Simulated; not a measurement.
**CaBr2 with iodine replacing Br: Gradients around a point defect**

Defect: iodine replacing Br, neutral cell, 36 atoms; a supercell of CaBr2 (rutile type, P4_2/mnm) built from a Materials Project structure (computed, not necessarily an observed phase), with all atoms left at the host's positions.

Space group Pmm2 (No. 25); a = 9.6281, b = 13.1396, c = 9.6281 Å.

```
site  Wyckoff  site symmetry       x       y       z
 Ca1       2g            m..  0.0000  0.8333  0.0000
 Ca3       1b            mm2  0.0000  0.5000  0.0000
 Ca4       2h            m..  0.5000  0.8333  0.5000
 Ca6       1d            mm2  0.5000  0.5000  0.5000
 Ca7       1c            mm2  0.5000  0.0000  0.0000
 Ca8       2h            m..  0.5000  0.3333  0.0000
Ca10       1a            mm2  0.0000  0.0000  0.5000
Ca11       2g            m..  0.0000  0.3333  0.5000
   I       1c            mm2  0.5000  0.0000  0.3023
Br14       2h            m..  0.5000  0.3333  0.3023
Br16       1a            mm2  0.0000  0.0000  0.8023
Br17       2g            m..  0.0000  0.3333  0.8023
Br19       4i              1  0.6977  0.8333  0.0000
Br21       2f            .m.  0.6977  0.5000  0.0000
Br22       4i              1  0.1977  0.8333  0.5000
Br24       2f            .m.  0.1977  0.5000  0.5000
Br31       1c            mm2  0.5000  0.0000  0.6977
Br32       2h            m..  0.5000  0.3333  0.6977
Br34       1a            mm2  0.0000  0.0000  0.1977
Br35       2g            m..  0.0000  0.3333  0.1977
```

One atom of each set is listed; the run and its k-mesh use a cell of 36 atoms with edges of 9.63, 9.63, 13.14 Å.

Level of theory: DFT, PBE, plane waves and PAW, scalar-relativistic, 420 eV cutoff, Γ-centred 2×2×2 k-points, Fermi–Dirac smearing 0.01 eV.

C_Q = eQV_zz/h, which is 24.18 MHz for Q = 1 b and V_zz = 10²¹ V/m²; η = (V_xx − V_yy)/V_zz.

Moments used: Q(127I) = -688.2 mb; Q(43Ca) = -40.80 mb; Q(79Br) = 308.7 mb.

The last gradient column comes from a run on the pure host: its own cell of 6 atoms at the same lattice, PBE, 5×5×8 k-points, atoms as given. Small differences can come from the two k-meshes.

(1) What gradients do the nuclei at and around the defect feel?

Results:

(1) The run is not spin-polarised.

```tsv
site	atoms alike	distance (Å)	V_zz (10²¹ V/m²)	η	C_Q (MHz)	V_zz (η) in the pure host
I	1	0.00	-13.93	0.42	232	Br -12.35 (0.50)
Ca4	2	2.90	-1.00	0.14	0.987	-0.63 (0.24)
Ca7	1	2.91	0.72	0.26	-0.714	-0.63 (0.24)
Br31	1	3.81	-12.04	0.50	-89.9	-12.35 (0.50)
Br19	4	4.11	-12.28	0.50	-91.6	-12.35 (0.50)
Br22	4	4.11	-12.27	0.48	-91.6	-12.35 (0.50)
Br14	2	4.38	-12.31	0.48	-91.9	-12.35 (0.50)
Br34	1	4.92	-12.13	0.50	-90.5	-12.35 (0.50)
Ca10	1	5.18	-0.64	0.23	0.631	-0.63 (0.24)
Ca8	2	5.26	-0.62	0.32	0.607	-0.63 (0.24)
Br32	2	5.80	-12.21	0.51	-91.1	-12.35 (0.50)
Ca1	2	6.04	-0.63	0.26	0.617	-0.63 (0.24)
Br17	2	8.10	-12.35	0.49	-92.2	-12.35 (0.50)
Ca3	1	8.65	-0.62	0.28	0.615	-0.63 (0.24)
```

The nearest sites are listed, then the nearest (where missing) and the farthest of each element: 14 of 20 sites, with |V_zz| up to 12.36 on the others.

Against the pure host, among the host's own atoms, the gradient tensor moves most on Ca7 at 2.91 Å, by 0.70 along its most changed direction (V_zz from -0.63 to 0.72, now along another axis); on Ca3, the farthest listed (8.65 Å), it moves by 0.02. On Ca7 the largest value lies along another axis than in the host, so the two V_zz can't be compared directly.

The impurity has 3 Ca at 2.90–2.91 Å.

The defect repeats with the cell of 36 atoms, so it feels its images. Br34, Ca10, Ca1, Br17 and Ca3 lie about as near to a second image as to the first, so V_zz and η there (zeros too) aren't those beside a lone defect. Without spin–orbit coupling the gradients at and beside I can be off by some per cent, at some sites by more. The neighbours have not yet relaxed around the defect (largest force 0.78 eV/Å), and relaxing can change the values around it severalfold.

Timing: of two timed runs behind this (inputs of 6 to 36 atoms), the shorter needed 30 s of wall time and the longer 54 s, on 1 to 4 threads of Arm Neoverse N1 or Intel Xeon Platinum 8488C (Sapphire Rapids). Launch command of the longer: `dft run input.yaml --threads 4 --pin off --max-ram 8192MiB --backend cpu --events-out ev --progress --plain --runs-dir out`. The machines were shared, so the times are rough. The program was a development build.
